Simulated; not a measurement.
Runs of the program on MoS2. It takes space group R3m (No. 160, trigonal). The conventional cell has a = 3.160 Å, b = 3.160 Å, c = 18.450 Å, α = 90.00°, β = 90.00°, γ = 120.00°. Mo (site symmetry 3m) has 6 S at 2.39 Å as nearest neighbours. S (site symmetry 3m) has 3 Mo at 2.39 Å as nearest neighbours. S (site symmetry 3m) is surrounded by 3 Mo at 2.39 Å. Measurements of this composition are mostly on another form, of space group No. 194.

```tsv
task	level	potentials or basis	cutoff (eV)	smearing	basis error allowed	gap on the mesh (eV)	pressure (GPa)	largest force (eV/Å)
band structure	LDA	all-electron LAPW, scalar-relativistic	246	fermi-dirac 0.05 eV	0.002 eV/atom	(b)	-2.4	0.09
dielectric tensor	PBEsol	all-electron PAW datasets made for the crystal	340	fixed	-	0.91	-	-
band structure	PBE	all-electron LAPW, scalar-relativistic	246	fermi-dirac 0.05 eV	0.002 eV/atom	0.96	5.4	(c)
band structure	r2SCAN	all-electron LAPW, scalar-relativistic	246	fermi-dirac 0.05 eV	0.002 eV/atom	(a)	4.2	0.36
phonons	PBEsol	all-electron LAPW, scalar-relativistic	263	fermi-dirac 0.05 eV	0.002 eV/atom	0.91	-	0.26
```

Alike in all rows: no spin polarisation; cell as given; k mesh 10 × 10 × 10.

Task: Estimate the missing entries.

Result: (a) 1.06; (b) 0.88; (c) 0.52.

A k mesh can miss the band edges, and the runs leave out spin-orbit coupling on Mo.

The runs don't all hold the same shells in valence.

Time and hardware: 5 timed runs behind this took 50 s to 7.9 min of wall time each (median 55 s), on 2 threads of Arm Neoverse V2. Among them: LDA band structure (3 atoms), 50 s; PBE band structure (3 atoms), 51 s; r2SCAN band structure (3 atoms), 55 s; PBEsol phonon run, 7.9 min. Each time covers all that its run computed. The hosts were shared, so the times are rough. The program was a development build.
